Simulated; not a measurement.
Here is a calculation.

The input input.yaml:

```yaml
crystal:
  lattice:
    - [4.208933, 0.0, 0.0]
    - [0.0, 4.208933, 0.0]
    - [0.0, 0.0, 4.208933]
  atoms:
    - { symbol: Pb, position: [0.5, 0.5, 0.5] }
    - { symbol: Zr, position: [0.0, 0.0, 0.0] }
    - { symbol: O, position: [0.0, 0.5, 0.0] }
    - { symbol: O, position: [0.0, 0.0, 0.5] }
    - { symbol: O, position: [0.5, 0.0, 0.0] }
hamiltonian:
  xc: pbe
  pseudopotentials: { kind: paw }
kpoints:
  mp_grid: { grid: [6, 6, 6] }
scf:
  occupations: { method: gaussian, width: 0.014 }
output:
  forces: true
  stress: true
  eigenvalues: true
  write_density: true
  write_potential: true
  elf: true
  volumetric_format: npy
```

Potentials or basis: built-in PAW.

The run is started by

```sh
$ dft run input.yaml --threads 2 --pin off --max-ram 5632MiB --backend cpu --events-out ev --progress --plain --runs-dir out
```

Q: Estimate the band gap on the k mesh.

A: 2.29 eV, indirect (least direct gap 2.43 eV).

Q: Estimate the pressure.

A: -2.4 GPa.

Caveat: the pressure holds a Pulay correction of +0.5 GPa for the finite cutoff; spin-orbit coupling is left out, which as a rule narrows the gap of such compounds by several tenths of an eV. A k mesh can miss the band edges.
